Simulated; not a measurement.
**Al₃GaN₄: how the energy converges with the cutoff**

Al₃GaN₄, Pm, a = 5.038 Å, b = 3.125 Å, c = 5.411 Å, β = 90.0°. The structure is a Materials Project entry; whether it is the stable form wasn't checked. The program: PBE, PAW, cutoff varied, Γ-centred 6×8×4 mesh on 8 atoms, Gaussian smearing 0.02 eV; no spin polarisation. Single points at one geometry, the cutoff alone changed; ΔE is the energy at zero smearing over the run at 850 eV (runs within 0.3 meV/atom of it are left out). The runs up to 380 eV lie under the cutoff recommended for these PAW datasets.

```tsv
cutoff (eV)	ΔE (meV/atom)
150	9741.13
200	2870.68
250	702.55
300	150.86
350	34.99
380	?
420	3.09
460	0.76
520	0.40
```

**Question.** Assume ΔE falls exponentially with the cutoff, fit y = ln ΔE against x, the cutoff in eV, to the other rows, and predict the missing value.

**Answer.** y = 9.184, 7.962, 6.555, 5.016, 3.555, 1.128, -0.274, -0.916. Means x = 331.2, y = 4.0263; Σ(Δx)² = 118088, ΣΔxΔy = -3440; the slope is their ratio. y = 13.68 − 0.02913 x, a factor of ten per 79 eV. At 380 eV this gives ΔE = 13.61 meV/atom. The run gave 13.45, a ratio of 1.01. Between neighbouring rows the decay runs from a factor of ten per 63 eV to one per 215 eV, so one exponential is only a rough guide. The fast fall gives way to a slow tail.

Cost: 12 of the runs behind this (PBE single point; inputs of 8 atoms) needed 14 to 97 s of wall time each (median 29 s), on 2 threads of Intel Xeon at 2.5 GHz (Skylake/Cascade Lake). Launch command: `dft run input.yaml --threads 2 --pin off --max-ram 5120MiB --backend cpu --events-out ev --progress --plain --runs-dir out`. The hosts were shared with other jobs. The program was a development build.
